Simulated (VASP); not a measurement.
# CsBr (Pm-3m) in VASP: further runs

The runs below take CsBr through relaxation of cell and atoms, single point, with TPSSh, PBE.

Everything below comes from runs of VASP 6.6.1. Logs are shortened: lines on timing, memory, paths and dates and some standing lists are left out, and cuts for length are marked.

### Step 1. The structure

The structure is cubic, space group Pm-3m (No. 221). Conventional cell: a = 4.326 Å, b = 4.326 Å, c = 4.326 Å, α = 90.00°, β = 90.00°, γ = 90.00°. Around Cs (site symmetry m-3m) lie 8 Br at 3.75 Å. Br (site symmetry m-3m) has 8 Cs at 3.75 Å as nearest neighbours.

The cell comes from a database or a generator and needn't be the stable form of this composition.

### Step 2. Relaxation of cell and atoms, TPSSh

POSCAR

```
CsBr
1.0
    4.3256222200      0.0000000000      0.0000000000
    0.0000000000      4.3256222200      0.0000000000
    0.0000000000      0.0000000000      4.3256222200
Cs Br
1 1
Direct
    0.0000000000      0.0000000000      0.0000000000
    0.5000000000      0.5000000000      0.5000000000
```

INCAR.step1

```
SYSTEM = CsBr
ALGO = Normal
EDIFF = 1E-5
ENCUT = 600
GGA = PE
ISMEAR = 0
LASPH = .True.
LCHARG = .False.
LREAL = .False.
LWAVE = .True.
NELM = 60
PREC = Accurate
SIGMA = 0.05
```

INCAR.step2

```
SYSTEM = CsBr
AEXX = 0.1
ALGO = Normal
EDIFF = 1E-7
EDIFFG = -0.02
ENCUT = 600
HFRCUT = -1
IBRION = 2
ISIF = 3
ISMEAR = 0
ISTART = 1
LASPH = .True.
LCHARG = .False.
LHFCALC = .True.
LMIXTAU = .True.
LREAL = .False.
LWAVE = .False.
METAGGA = TPSS
NELM = 60
NSW = 60
PREC = Accurate
PRECFOCK = Normal
SIGMA = 0.05
```

KPOINTS

```
k-points
0
Gamma
  3 3 3
  0 0 0
```

Potentials or basis: VASP PAW PBE potentials, release 64 (Cs_sv, Br).

Command:

```
$ cat potpaw_PBE.64/Cs_sv/POTCAR potpaw_PBE.64/Br/POTCAR > POTCAR
$ cp INCAR.step1 INCAR
$ mpirun -np 1 vasp_std > vasp.out
$ cp INCAR.step2 INCAR
$ mpirun -np 1 vasp_std > vasp.out
```

OUTCAR:

```text
SYSTEM = CsBr
   AEXX = 0.1
   EDIFF = 1E-7
   EDIFFG = -0.02
   ENCUT = 600
   IBRION = 2
   ISIF = 3
   ISMEAR = 0
   ISTART = 1
   LASPH = .True.
   LHFCALC = .True.
   LREAL = .False.
   METAGGA = TPSS
   NELM = 60
   NSW = 60
   PREC = Accurate
   PRECFOCK = Normal

 ion  position               nearest neighbor table
   1  0.000  0.000  0.000-
   2  0.500  0.500  0.500-

  LATTYP: Found a simple cubic cell.
 ALAT       =     4.3256222200

  Lattice vectors:

 A1 = (   4.3256222200,   0.0000000000,   0.0000000000)
 A2 = (   0.0000000000,   4.3256222200,   0.0000000000)
 A3 = (   0.0000000000,   0.0000000000,   4.3256222200)

Analysis of symmetry for initial positions (statically):
=====================================================================
 Subroutine PRICEL returns:
 Original cell was already a primitive cell.

 Routine SETGRP: Setting up the symmetry group for a
 simple cubic supercell.

 Subroutine GETGRP returns: Found 48 space group operations
 (whereof 48 operations were pure point group operations)
 out of a pool of 48 trial point group operations.

The static configuration has the point symmetry O_h .

Analysis of symmetry for dynamics (positions and initial velocities):
=====================================================================
 Subroutine PRICEL returns:
 Original cell was already a primitive cell.

 Routine SETGRP: Setting up the symmetry group for a
 simple cubic supercell.

 Subroutine GETGRP returns: Found 48 space group operations
 (whereof 48 operations were pure point group operations)
 out of a pool of 48 trial point group operations.

The dynamic configuration has the point symmetry O_h .

 Subroutine INISYM returns: Found 48 space group operations
 (whereof 48 operations are pure point group operations),
 and found     1 'primitive' translations

----------------------------------------------------------------------------------------

                                     Primitive cell

  volume of cell :      80.9368

  direct lattice vectors                    reciprocal lattice vectors
     4.325622220  0.000000000  0.000000000     0.231180614  0.000000000  0.000000000
     0.000000000  4.325622220  0.000000000     0.000000000  0.231180614  0.000000000
     0.000000000  0.000000000  4.325622220     0.000000000  0.000000000  0.231180614

  length of vectors
     4.325622220  4.325622220  4.325622220     0.231180614  0.231180614  0.231180614

  position of ions in fractional coordinates (direct lattice)
     0.000000000  0.000000000  0.000000000
     0.500000000  0.500000000  0.500000000

  ion indices of the primitive-cell ions
   primitive index   ion index
                 1           1
                 2           2

----------------------------------------------------------------------------------------

 KPOINTS: k-points

Automatic generation of k-mesh.
 Grid dimensions read from file:
 generate k-points for:    3    3    3

 Generating k-lattice:

  Cartesian coordinates                     Fractional coordinates (reciprocal lattice)
     0.077060205  0.000000000  0.000000000     0.333333333  0.000000000  0.000000000
     0.000000000  0.077060205  0.000000000     0.000000000  0.333333333  0.000000000
     0.000000000  0.000000000  0.077060205     0.000000000  0.000000000  0.333333333

  Length of vectors
     0.077060205  0.077060205  0.077060205

  Shift w.r.t. Gamma in fractional coordinates (k-lattice)
     0.000000000  0.000000000  0.000000000

 Subroutine IBZKPT returns following result:
 ===========================================

 Found      4 irreducible k-points:

 Following reciprocal coordinates:
            Coordinates               Weight
  0.000000  0.000000  0.000000      1.000000
  0.333333  0.000000  0.000000      6.000000
  0.333333  0.333333  0.000000     12.000000
  0.333333  0.333333  0.333333      8.000000
   k-points           NKPTS =      4   k-points in BZ     NKDIM =     27   number of bands    NBANDS=     12
   number of dos      NEDOS =    301   number of ions     NIONS =      2
   total plane-waves  NPLWV =  46656
   dimension x,y,z NGX =    36 NGY =   36 NGZ =   36
   dimension x,y,z NGXF=    72 NGYF=   72 NGZF=   72
   ions per type =               1   1
   NGX,Y,Z   is equivalent  to a cutoff of  13.84, 13.84, 13.84 a.u.
   NGXF,Y,Z  is equivalent  to a cutoff of  27.67, 27.67, 27.67 a.u.
 SYSTEM =  CsBr
   PREC   = accura    normal or accurate (medium, high low for compatibility)
   ISTART =      1    job   : 0-new  1-cont  2-samecut
   ICHARG =      0    charge: 1-file 2-atom 10-const
   ISPIN  =      1    spin polarized calculation?
   LNONCOLLINEAR =      F non collinear calculations
   LSORBIT =      F    spin-orbit coupling
   LASPH  =      T    aspherical Exc in radial PAW
   ENCUT  =  600.0 eV  44.10 Ry    6.64 a.u.   8.64  8.64  8.64*2*pi/ulx,y,z
   NELM   =     60;   NELMIN=  2; NELMDL=  0     # of ELM steps
   EDIFF  = 0.1E-06   stopping-criterion for ELM
   LREAL  =      F    real-space projection
   EDIFFG = -.2E-01   stopping-criterion for IOM
   NSW    =     60    number of steps for IOM
   IBRION =      2    ionic relax: 0-MD 1-quasi-New 2-CG
   NFREE  =      1    steps in history (QN), initial steepest desc. (CG)
   ISIF   =      3    stress and relaxation
   ISYM   =      3    0-nonsym 1-usesym 2-fastsym
   POTIM  = 0.5000    time-step for ionic-motion
   TEBEG  =    0.0;   TEEND  =   0.0 temperature during run
   PSTRESS=    0.0 pullay stress
   NELECT =      16.0000    total number of electrons
   NUPDOWN=      -1.0000    fix difference up-down
   EMIN   =  10.00;   EMAX   =-10.00  energy-range for DOS
   EFERMI =   0.00;   METHOD = LEGACY
   ISMEAR =     0;   SIGMA  =   0.05  broadening in eV -4-tet -1-fermi 0-gaus
   EFERMI_NEDOS =   21; number of points for ismear=-14 and -15
   IALGO  =     38    algorithm
   IMIX   =      1    mixing-type and parameters
     AMIX     =   0.40;   BMIX     =  1.00
     AMIX_MAG =   1.60;   BMIX_MAG =  1.00
  volume/ion in A,a.u.               =      40.47       273.09
  Fermi-wavevector in a.u.,A,eV,Ry     =   0.953673  1.802181 12.374397  0.909493
  Thomas-Fermi vector in A             =   2.082350
   LORBIT       =      0    0 simple, 1 ext, 2 COOP (PROOUT), +10 PAW based schemes
   METAGGA = TPSS    functional components
   LHFCALC =     T    Hartree Fock is set to
   PRECFOCK=normal    Normal, Fast or Accurate (Low or Medium for compatibility)
   ENCUT4O =  -1.0   cutoff for four orbital integrals eV
   NKREDX  =     1    reduce k-point grid by
   NKREDY  =     1    reduce k-point grid by
   NKREDZ  =     1    reduce k-point grid by
   AEXX    =    0.1000 exact exchange contribution
   HFSCREEN=    0.0000 screening length (either q_TF or 0.3 A-1)
   HFSCREENC=   0.0000 screening length for correlation (either q_TF or 0.3 A-1)
   ENCUTFOCK=  -1.0 apply spherical cutoff to Coloumb kernel
   IVDW    =     0    specifies the selected vdW correction
   LEPSILON=     F    determine dielectric tensor
   LRPA    =     F    only Hartree local field effects (RPA)
 conjugate gradient relaxation of ions
 non-spin polarized calculation
 Gauss-broadening in eV      SIGMA  =   0.05
  energy-cutoff  :      600.00
  volume of cell :       80.94
 maximum number of plane-waves:      2721
 NGX is ok and might be reduce to    36
  NGX = 28; NGY = 28; NGZ = 28

--------------------------------------- Ionic step        1  -------------------------------------------

 number of electron      16.0000003 magnetization

 Free energy of the ion-electron system (eV)
  ---------------------------------------------------
  ext. energy  EPLUGINS =         0.00000000
  ---------------------------------------------------
  free energy    TOTEN  =       -21.30868781 eV

  energy without entropy =      -21.30868781  energy(sigma->0) =      -21.30868781

------------------------ aborting loop because EDIFF is reached ----------------------------------------

  FORCE on cell =-STRESS in cart. coord.  units (eV):
  Direction    XX          YY          ZZ          XY          YZ          ZX
  --------------------------------------------------------------------------------------
  -------------------------------------------------------------------------------------
  Total        0.2063618      0.2063618      0.2063618     -0.0000000     -0.0000000      0.0000000
  in kB        4.0850195      4.0850195      4.0850195     -0.0000000     -0.0000000      0.0000000
  external PRESSURE =       4.0850195 kB  Pullay stress =       0.0000000 kB
[... 57 lines left out ...]
  energy  without entropy=      -21.3110300453  energy(sigma->0) =      -21.31103005

--------------------------------------- Ionic step        3  -------------------------------------------

 number of electron      16.0000004 magnetization

 Free energy of the ion-electron system (eV)
  ---------------------------------------------------
  ext. energy  EPLUGINS =         0.00000000
  ---------------------------------------------------
  free energy    TOTEN  =       -21.31197567 eV

  energy without entropy =      -21.31197567  energy(sigma->0) =      -21.31197567

 E-fermi :  -0.9442     XC(G=0):  -7.2069

 val. band max:       -1.2101831453   @ k =   0.0000   0.0000   0.0000
 cond. band min:       4.1592381365   @ k =   0.0000   0.0000   0.0000
 fundamental gap:      5.3694212818
 Fermi energy:        -0.9441843496

 k-point     1 :       0.0000    0.0000    0.0000
  band No.  band energies     occupation
      1     -21.7293      2.00000
      2     -14.0555      2.00000
      3      -7.8600      2.00000
      4      -7.8600      2.00000
      5      -7.8600      2.00000
      6      -1.2102      2.00000
      7      -1.2102      2.00000
      8      -1.2102      2.00000
      9       4.1592      0.00000
     10       4.7456      0.00000
     11       4.7456      0.00000
     12       8.8314      0.00000
[... 72 lines left out ...]
  FREE ENERGIE OF THE ION-ELECTRON SYSTEM (eV)
  ---------------------------------------------------
  free  energy   TOTEN  =       -21.3119756687 eV

  energy  without entropy=      -21.3119756687  energy(sigma->0) =      -21.31197567

 reached required accuracy - stopping structural energy minimisation
```

It took 5.6 min on 1 thread of Intel Xeon Platinum 8488C (Sapphire Rapids), shared host; peak memory 0.22 GiB.

Results:

| Quantity | Value |
| --- | --- |
| Free energy | -21.3120 eV |
| Relaxed volume | 41.92 Å³/atom |
| Relaxed cell | a = 4.377 Å, b = 4.377 Å, c = 4.377 Å, α = 90.00°, β = 90.00°, γ = 90.00° |
| Space group after relaxing (to 0.05 Å) | Pm-3m (No. 221) |
| Energy gained by relaxing | 1.6 meV/atom |
| Ionic steps | 3 |
| Pressure after relaxing | 0.0 GPa |
| Band gap on the k mesh | 5.37 eV, direct |

Step by step:
```
step  energy change (eV)  largest force (eV/Å)  pressure (GPa)  volume (Å³)
   1              0.0000                0.0000            0.41        80.94
   2             -0.0023                0.0000            0.21        82.15
   3             -0.0033                0.0000           -0.03        83.84
```

Final structure:
```
Cs Br
1.0
     4.37679    0.00000    0.00000
     0.00000    4.37679    0.00000
     0.00000    0.00000    4.37679
Cs Br
1 1
Direct
  0.00000 0.00000 0.00000
  0.50000 0.50000 0.50000
```

Caveat: the k mesh is coarse (spacing up to 0.48 Å⁻¹), so the values aren't converged, least of all with exact exchange; the PAW data sets were made with another functional, which shifts forces and pressure a little; spin-orbit coupling is left out, which moves the levels of the heavy elements.

### Step 3. Single point, PBE

INCAR

```
PREC = Accurate ; ENCUT = 900
EDIFF = 1E-8 ; ISMEAR = 0
SIGMA = 0.05 ; LREAL = False
LASPH = True ; NELM = 100
ALGO = Normal ; ISIF = 2
LWAVE = False ; LCHARG = False
GGA = PE ; NBANDS = 15
ADDGRID = False
```

KPOINTS

```
regular mesh
0
Gamma
  9 9 9
```

POSCAR is that of step 2.

Potentials or basis: VASP PAW PBE potentials, release 64 (Cs_sv, Br).

Command:

```
$ cat potpaw_PBE.64/Cs_sv/POTCAR potpaw_PBE.64/Br/POTCAR > POTCAR
$ mpirun -np 1 vasp_std > vasp.out
```

OUTCAR:

```text
PREC = Accurate
   ENCUT = 900
   EDIFF = 1E-8
   ISMEAR = 0
   LREAL = False
   LASPH = True
   NELM = 100
   ISIF = 2
   GGA = PE

 ion  position               nearest neighbor table
   1  0.000  0.000  0.000-
   2  0.500  0.500  0.500-

  LATTYP: Found a simple cubic cell.
 ALAT       =     4.3256222200

  Lattice vectors:

 A1 = (   4.3256222200,   0.0000000000,   0.0000000000)
 A2 = (   0.0000000000,   4.3256222200,   0.0000000000)
[... 616 lines left out ...]
 [... further k-points ...]

------------------------ aborting loop because EDIFF is reached ----------------------------------------

  FORCE on cell =-STRESS in cart. coord.  units (eV):
  Direction    XX          YY          ZZ          XY          YZ          ZX
  --------------------------------------------------------------------------------------
  -------------------------------------------------------------------------------------
  Total        0.3301083      0.3301083      0.3301083      0.0000000      0.0000000      0.0000000
  in kB        6.5346336      6.5346336      6.5346336      0.0000000      0.0000000      0.0000000
  external PRESSURE =       6.5346336 kB  Pullay stress =       0.0000000 kB

 VOLUME and BASIS-vectors are now :
 -----------------------------------------------------------------------------
  energy-cutoff  :      900.00
  volume of cell :       80.94
      direct lattice vectors                 reciprocal lattice vectors
     4.325622220  0.000000000  0.000000000     0.231180614  0.000000000  0.000000000
     0.000000000  4.325622220  0.000000000     0.000000000  0.231180614  0.000000000
     0.000000000  0.000000000  4.325622220     0.000000000  0.000000000  0.231180614

 POSITION                                       TOTAL-FORCE (eV/Angst)
 -----------------------------------------------------------------------------------
      0.00000      0.00000      0.00000         0.000000      0.000000      0.000000
      2.16281      2.16281      2.16281         0.000000      0.000000      0.000000
 -----------------------------------------------------------------------------------
    total drift:                                0.000000      0.000000     -0.000000

  FREE ENERGIE OF THE ION-ELECTRON SYSTEM (eV)
  ---------------------------------------------------
  free  energy   TOTEN  =        -6.0163553261 eV

  energy  without entropy=       -6.0163553261  energy(sigma->0) =       -6.01635533
```

Run time: 89 s. Hardware: 1 thread of AMD EPYC 7R43 (Zen 3), shared host; peak memory 0.27 GiB.

Results:

```
Free energy            : -6.0164 eV
Pressure               : 0.7 GPa
Band gap on the k mesh : 4.42 eV, direct
```

Levels at points of the mesh, in eV from the valence-band top:
```
           k point  band 5  band 6  band 7  band 8  band 9  band 10  band 11  band 12
(0.00, 0.00, 0.00)   -6.42    0.00    0.00    0.00    4.42     4.95     4.95     9.04
```

Caveat: spin-orbit coupling is left out, which moves the levels of the heavy elements; an odd mesh through Γ misses points on the zone boundary, where band edges often lie.

### Step 4. Single point, PBE

Edit INCAR of step 3 so:

```diff
@@ -1,3 +1,3 @@
-PREC = Accurate ; ENCUT = 900
-EDIFF = 1E-8 ; ISMEAR = 0
+PREC = Accurate ; ENCUT = 200
+EDIFF = 1E-6 ; ISMEAR = 0
 SIGMA = 0.05 ; LREAL = False
```

KPOINTS

```
regular mesh
0
Gamma
  2 2 2
```

POSCAR is that of step 3.

Command:

```
$ cat potpaw_PBE.64/Cs_sv/POTCAR potpaw_PBE.64/Br/POTCAR > POTCAR
$ mpirun -np 1 vasp_std > vasp.out
```

Run time: 5.9 s. Hardware: 1 thread of AMD EPYC 7R43 (Zen 3), shared host; peak memory 0.08 GiB.

The run converged, but a check on its numbers failed (symmetry, net force, bounds or a known fault of this set-up), so they aren't taken as properties of the crystal.

Caveat: the k mesh is coarse (spacing up to 0.73 Å⁻¹), so the values aren't converged; the cutoff lies under the usual one of these potentials, so the numbers hold a large basis-set error; spin-orbit coupling is left out, which moves the levels of the heavy elements.

### Step 5. Single point, PBE

Edit INCAR of step 4 so:

```diff
@@ -1,2 +1,2 @@
-PREC = Accurate ; ENCUT = 200
+PREC = Accurate ; ENCUT = 300
 EDIFF = 1E-6 ; ISMEAR = 0
```

KPOINTS is that of step 4.

POSCAR is that of step 4.

Command:

```
$ cat potpaw_PBE.64/Cs_sv/POTCAR potpaw_PBE.64/Br/POTCAR > POTCAR
$ mpirun -np 1 vasp_std > vasp.out
```

It took 5 s on 1 thread of AMD EPYC 7R43 (Zen 3), shared host; peak memory 0.1 GiB.

The run converged, but some of its settings lie outside the range that counts as converged, so its numbers aren't taken as properties of the crystal.

Results:

* Free energy: -5.8674 eV
* Pressure: 1.4 GPa
* Band gap on the k mesh: 4.35 eV, indirect (least direct gap 4.36 eV)

Caveat: the k mesh is coarse (spacing up to 0.73 Å⁻¹), so the values aren't converged; spin-orbit coupling is left out, which moves the levels of the heavy elements.

[end of part 1 of 2]
